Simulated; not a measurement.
**Which functional gives which lattice for HgO?**

Starting cell:

```
Hg O
1.0
    -1.68962    2.82274    1.69084
     1.68962   -2.82274    1.69084
     1.68962    2.82274   -1.69084
Hg O
1 1
Direct
  0.08500 0.08500 0.00000
  0.58500 0.08500 0.50000
```

Plane waves and PAW, scalar-relativistic (no spin–orbit coupling), 10×10×10 k-mesh. No spin polarisation. In the setting of the table the starting cell (space group Immm) has 3.699 × 3.699 × 3.699 Å, angles 125.6 / 80.5 / 125.6°. Each functional was followed to zero pressure with shape and atoms relaxed, then fitted over four more volumes within ±4 % of it.

**Question.** Order the functionals by equilibrium volume, smallest first.
A. RPBE + D4
B. r2SCAN
C. BLYP + D3(BJ)
D. revPBE + D4

**Answer.** B (14.34 Å³/atom), D (14.61 Å³/atom), A (14.68 Å³/atom), C (14.86 Å³/atom).

**Question.** What are the cells and stiffnesses?

**Answer.** 
| functional | V0 (Å³/atom) | cell | B0 (GPa) | B′ from the pressures | gap on the mesh | cutoff (eV) |
| --- | --- | --- | --- | --- | --- | --- |
| RPBE + D4 | 14.68 | 3.479 × 3.479 × 3.479 Å, angles 120.8 / 88.6 / 120.8° | 114 | – | zero (metallic on this mesh) | 420 |
| BLYP + D3(BJ) | 14.86 | 3.495 × 3.495 × 3.495 Å, angles 120.9 / 88.4 / 120.9° | 113 | – | zero (metallic on this mesh) | 420 |
| revPBE + D4 | 14.61 | 3.475 × 3.475 × 3.475 Å, angles 121.0 / 88.3 / 121.0° | 114 | – | zero (metallic on this mesh) | 420 |
| r2SCAN | 14.34 | 3.457 × 3.457 × 3.457 Å, angles 121.2 / 87.9 / 121.2° | 128 | – | zero (metallic on this mesh) | 500 |

The volumes span 3.7 %, from r2SCAN to BLYP + D3(BJ), and the stiffness falls as the cell grows. B′ is left blank where a third-order fit to these five points leaves it in doubt. Of 5 runs of this kind 1 is left out: 1 is in doubt (a loose fit, a gap or moment that comes and goes along the fit, no cell at zero pressure, a state that may not be the lowest or a known fault).

Points behind the fit for RPBE + D4:

```tsv
V (Å³/atom)	E − Emin (meV/atom)	P (GPa)
14.108	8.65	5.04
14.402	1.97	2.30
14.696	0.00	-0.12
14.990	2.22	-2.28
15.284	8.09	-4.09
```

Time and hardware: 24 of the runs behind this (inputs of 2 atoms) needed 1.9 to 18 s of wall time each (median 3.7 s), on 4 threads of Arm Neoverse V1. Launch command: `dft run input.yaml --threads 4 --pin off --max-ram 8192MiB --backend cpu --events-out ev --progress --plain --runs-dir out`. The hosts were shared with other jobs. The program was a development build.
